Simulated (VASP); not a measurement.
The system is TaBe2.

```
CELL_PARAMETERS angstrom
0.00000 3.25587 3.25587
3.25587 0.00000 3.25587
3.25587 3.25587 0.00000
ATOMIC_POSITIONS crystal
Ta 0.00000 0.00000 0.00000
Ta 0.25000 0.25000 0.25000
Be 0.62500 0.62500 0.62500
Be 0.12500 0.62500 0.62500
Be 0.62500 0.62500 0.12500
Be 0.62500 0.12500 0.62500
```

The cell comes from a database or a generator and needn't be the stable form of this composition.

```yaml
Program: VASP 6.6.1
Task: single point
Functional: PBE
Potentials_or_basis: VASP PAW PBE potentials, release 64 (Ta_pv, Be)
Cutoff: 520 eV
k_mesh: 7 × 7 × 7
Occupations: fermi-dirac, width 0.05 eV
Spin: no spin polarisation
```

On this cell: pressure 0.7 GPa; largest force zero by symmetry; band gap on the k mesh none (metal or under the smearing width).

The same run follows on a disturbed copy (atoms moved at random, drawn with an rms of 0.05 Å):

```
Ta Be
1.0
     0.00000    3.25587    3.25587
     3.25587    0.00000    3.25587
     3.25587    3.25587    0.00000
Ta Be
2 4
Cartesian
  -0.0217 0.0618 0.0223
  1.6720 1.6473 1.6245
  4.0974 4.0512 4.0575
  4.0733 2.5115 2.4128
  2.4090 2.4614 4.0658
  2.3803 4.0779 2.4673
```

Task: What changes?

Result: The energy (extrapolated to zero smearing) moves by +13.3 meV/atom; pressure 1.2 GPa; largest force 0.811 eV/Å; band gap on the k mesh none (metal or under the smearing width).

Forces on the atoms (eV/Å):
```
Ta   0.472 -0.525 -0.319
Ta  -0.758  0.261  0.128
Be  -0.276  0.329  0.103
Be  -0.090 -0.291  0.183
Be   0.249  0.047  0.040
Be   0.401  0.179 -0.136
```

Stress tensor (GPa, compression positive):
```
 1.16  0.06  0.07
 0.06  1.09 -0.24
 0.07 -0.24  1.22
```

Cost: of two timed runs behind this (PBE single point; inputs of 6 atoms), the shorter took 18 s of wall time and the longer 2.2 min, on one MPI rank of Intel Xeon 6975P-C (Granite Rapids). Launch command: `mpirun -np 1 vasp_std > vasp.out`. The hosts were shared with other jobs.
